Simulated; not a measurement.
**Cs$_{2}$TiCl$_{6}$: reading a single point**

```yaml
crystal:
  lattice:
    - [0.00000, 5.17314, 5.17314]
    - [5.17314, 0.00000, 5.17314]
    - [5.17314, 5.17314, 0.00000]
  atoms:
    - { symbol: Ti, position: [0.00000, 0.00000, 0.00000] }
    - { symbol: Cs, position: [0.25000, 0.25000, 0.25000] }
    - { symbol: Cs, position: [0.75000, 0.75000, 0.75000] }
    - { symbol: Cl, position: [0.77000, 0.23000, 0.23000] }
    - { symbol: Cl, position: [0.23000, 0.77000, 0.23000] }
    - { symbol: Cl, position: [0.23000, 0.77000, 0.77000] }
    - { symbol: Cl, position: [0.77000, 0.23000, 0.77000] }
    - { symbol: Cl, position: [0.23000, 0.23000, 0.77000] }
    - { symbol: Cl, position: [0.77000, 0.77000, 0.23000] }
```

The numbers come from plane-wave PAW DFT: PBEsol, no spin polarisation, 420 eV, 5×5×5 Γ-centred k points, fermi-dirac occupations (width 0.1 eV). Nothing was relaxed.

Task: Is the cell too large or too small?

Result: The pressure is -1.6 GPa (compression positive), so with the atoms held at these fractions the cell would first shrink.

Task: Give the Bader charges.

Result: Bader charges in e: Cs +0.87, Ti +1.99, Cl -0.62. In the mean Ti gives up most and Cl takes most.

Task: Is there a gap, and of what kind?

Result: The gap is 2.15 eV, indirect (the least direct gap found is 2.17 eV).

Task: Where is the largest force?

Result: The largest is on Cl6 (and as large on other atoms): 0.44 eV/Å, components (0.44, 0.00, 0.00). It makes 0° with the line to a nearest neighbour, Ti1 at 2.38 Å, pointing towards it.

Task: Describe some of the short contacts.

Result: Ti–Cl at 2.38 Å: least valence density 0.47 e/Å³ and ELF 0.25 there. Cs–Cl at 3.66 Å: least valence density 0.05 e/Å³ and ELF 0.03 there, a closed-shell (ionic or weak) contact. Both are smooth PAW fields, read partly inside the augmentation spheres.

Task: Is it stable against the elements?

Result: -1.93 eV an atom against the elements' usual phases (free molecules for gases, crystals otherwise, with no correction for O₂ or N₂), so it is bound against them; other compounds may still compete. Relaxing would lower it.

Task: Which orbitals make up the band edges?

Result: Within 0.7 eV of the edges, the states project mainly on Cl p (98 %) below the gap and on Ti d (80 %) and Cl p (17 %) above it.

Origin: a database entry at a rescaled volume.

Timing: the run behind this (9 atoms in its input) needed 65 s on one thread (processor not recorded). The program was a development build.
